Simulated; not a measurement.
# EuMn₂As₂

Computed with an electronic-structure code (plane waves, PAW, 500 eV cutoff): r²SCAN, scalar-relativistic, collinear spin, 8×8×4 k-mesh, Gaussian smearing of 0.05 eV. The datasets are the program's generated set soft_2.

```cif
data_structure
_symmetry_space_group_name_H-M 'P 1'
_symmetry_Int_Tables_number 1
_cell_length_a 4.2904
_cell_length_b 4.2904
_cell_length_c 7.1705
_cell_angle_alpha 90.000
_cell_angle_beta 90.000
_cell_angle_gamma 120.000
_cell_volume 114.31
loop_
_atom_site_label
_atom_site_type_symbol
_atom_site_fract_x
_atom_site_fract_y
_atom_site_fract_z
_atom_site_occupancy
Eu1 Eu 0.00000 0.00000 0.00000 1
Mn1 Mn 0.33333 0.66667 0.62831 1
Mn2 Mn 0.66667 0.33333 0.37169 1
As1 As 0.33333 0.66667 0.25970 1
As2 As 0.66667 0.33333 0.74030 1
```

The chain of runs began from a cell as deposited in COD, expanded in volume.

The geometry is fixed. Moments are started on Eu, Mn in several ways. Signs follow the order of those atoms.

The starts:
- ferromagnetic
- no spin polarisation
- antiferromagnetic in the cell, signs +--
- ferrimagnetic in the cell, signs ++-

Which start ends lowest?

Lowest: ferrimagnetic in the cell, signs ++-.

| start | largest typed moment (μB) | ΔE (meV/atom) | gap on the mesh (eV) | P (GPa) | final spin moments (μB) |
| --- | --- | --- | --- | --- | --- |
| ferromagnetic | 7.54* | 0.0 | metal | 0.0 | Eu 6.84; Mn 4.24 |
| no spin polarisation | 0.00 | 2463.7 | metal | -17.9 | none |
| antiferromagnetic in the cell, signs +-- | 7.00 | 1.2 | metal | 0.2 | Eu 6.70; Mn -4.28 |
| ferrimagnetic in the cell, signs ++- | 7.00 | -103.6 | metal | -1.7 | Eu 6.81; Mn 4.17, -4.15 |

A star marks runs that didn't start from the typed moments alone: the program put its own moment for the open shell in their place.

These starts ended with a net moment, so they aren't compensated antiferromagnets: antiferromagnetic in the cell, signs +--.

The program noted a lower state or an instability beside: ferromagnetic; antiferromagnetic in the cell, signs +--. The lower rows of the table may be what it saw.

The atoms aren't at rest in: no spin polarisation (forces up to 1.81 eV/Å); antiferromagnetic in the cell, signs +-- (forces up to 0.09 eV/Å); ferrimagnetic in the cell, signs ++- (forces up to 0.51 eV/Å), so relaxing would lower these rows.

The cell was relaxed in the state of the first row, and its shape doesn't suit: ferrimagnetic in the cell, signs ++- (uneven stress of 1.5 GPa).

The row without spin polarisation prices the pairing of the open shell's electrons, not a magnetic ordering energy.

Relaxed again in its lowest state, the crystal takes 22.21 Å³/atom against the 22.86 of these rows, with moments up to 6.80 μB, and lies 117 meV/atom under the first row.

Without a U such compounds often come out with 3d moments too small and a gap closed that the real crystal has.

Only orders that fit these small cells were tried, so the real crystal's order may be another.

Without a U the 4f levels of Eu lie too near the Fermi level, so their share of the states there, and what hangs on it, is overstated. Spin–orbit coupling, which matters for such heavy elements, is left out. Site moments are of spin, integrated over atomic spheres.

The open shells may stand above their lowest state.

The decisive magnetic choice is the relative orientation of the two Mn sublattices: antiparallel alignment lies 103.6 meV/atom below the ferromagnetic state, and relaxation preserves this preference. The moments fit high-spin Mn²⁺ (3d⁵), reduced by covalency with As, and Eu²⁺ (4f⁷). Between half-filled Mn shells, antiparallel spins permit virtual hopping, directly or through As, that Pauli exclusion blocks for parallel spins. The contraction on relaxing the antiparallel state suggests that this exchange also strengthens Mn–Mn bonding.

Reversing Eu against parallel Mn layers changes the energy little, which tentatively points to weak Eu–Mn coupling, as expected for compact 4f orbitals. In the lowest state, inversion through Eu exchanges the opposed Mn sublattices, so their isotropic exchange fields on Eu cancel.

The metallic result disagrees with the semiconducting behaviour known for this compound, probably because the functional underestimates the separation between occupied and empty states. Eu–Eu exchange can't be extracted, since the Eu moments are mutually parallel in every magnetic state computed.

Time and hardware: 6 of the runs behind this (inputs of 5 atoms) needed 36 s to 2.6 min of wall time each (median 86 s), on 4 threads of Arm Neoverse V2. Of these: r2SCAN single point (4 runs), 36 s to 2.3 min each; r2SCAN fixed-volume relaxation, 1.9 min. Launch command: `dft run input.yaml --threads 4 --pin off --max-ram 7168MiB --backend cpu --events-out ev --progress --plain --runs-dir out`. The times give a sense of scale, and aren't a controlled comparison. The hosts were shared, and the program was a development build.
